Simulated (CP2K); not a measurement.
# C: equation of state with PBEsol

**The experiment to reproduce.**

“Equation of state of cubic boron nitride at high pressures and temperatures”, 2007, arxiv:cond-mat/0702656 quotes, for a bulk crystal of C: bulk modulus 442 ± 5 GPa.

Crystal: C.

```
CELL_PARAMETERS angstrom
2.52207 0.00000 0.00000
1.26103 2.18417 0.00000
1.26103 0.72806 2.05926
ATOMIC_POSITIONS crystal
C 0.75000 0.75000 0.75000
C 0.50000 0.50000 0.50000
```

This isn't the form of C at room conditions, which is graphite.

```
Program                             : CP2K 2026.2
Task                                : equation of state
Functional                          : PBEsol
Potentials or basis                 : POTENTIAL_UZH C GTH-PBE-q4; TZVP-MOLOPT-PBE-GTH basis
Density cutoff                      : 6123 eV
k mesh                              : 13 × 13 × 13
Occupations                         : fermi-dirac, width 0.05 eV
Spin                                : no spin polarisation
SCF solver                          : diagonalisation with k points
Quickstep method                    : GPW
EPS_DEFAULT                         : 1.0E-9
EPS_SCF                             : 1.0E-6
MAX_SCF                             : 100
SCF_GUESS                           : ATOMIC
k points reduced by the point group : yes
Mesh centred on Gamma               : yes
CHOLESKY                            : OFF
EPS_EIGVAL                          : 1.0E-7
MIXING METHOD                       : BROYDEN_MIXING
MIXING ALPHA                        : 0.4
NBUFFER                             : 8
NGRIDS                              : 4
Basis sets                          : C TZVP-MOLOPT-PBE-GTH-q4
Potentials                          : C GTH-PBE-q4 of POTENTIAL_UZH
ADDED_MOS                           : [10]
REL_CUTOFF (Ry)                     : 60 Ry
MIXING BETA (1/bohr)                : 1.5 1/bohr
CUTOFF of the grids                 : 450 Ry
```

```
Equilibrium volume                      : 5.68 Å³/atom
Bulk modulus                            : 442 GPa
Pressure derivative of the bulk modulus : 3.7
```

Energy against volume, from the lowest point:
```csv
volume (Å³/atom),energy (meV/atom)
5.332,32.14
5.445,14.08
5.558,3.59
5.672,0.00
5.785,2.69
5.899,11.12
6.012,24.75
```

All runs of the series together: 6 min on 1 thread of Intel(R) Xeon(R) 6975P-C (Granite Rapids), on a shared host.

A measured bulk modulus of C is 442 GPa (quoted in “Equation of state of cubic boron nitride at high pressures and temperatures”, 2007, arxiv:cond-mat/0702656); the calculated 442 GPa misses it by -0.1 %. 3 values of this kind are on record (442 to 444.8 GPa); this one was drawn at random among those near their median, those with a stated uncertainty first. The fit is for a static lattice scaled at fixed shape and fixed fractional positions.

Caveat: the potentials were made for another functional, which shifts forces and pressure; the basis of atomic orbitals isn't converged, which shifts pressures, moduli and gaps.
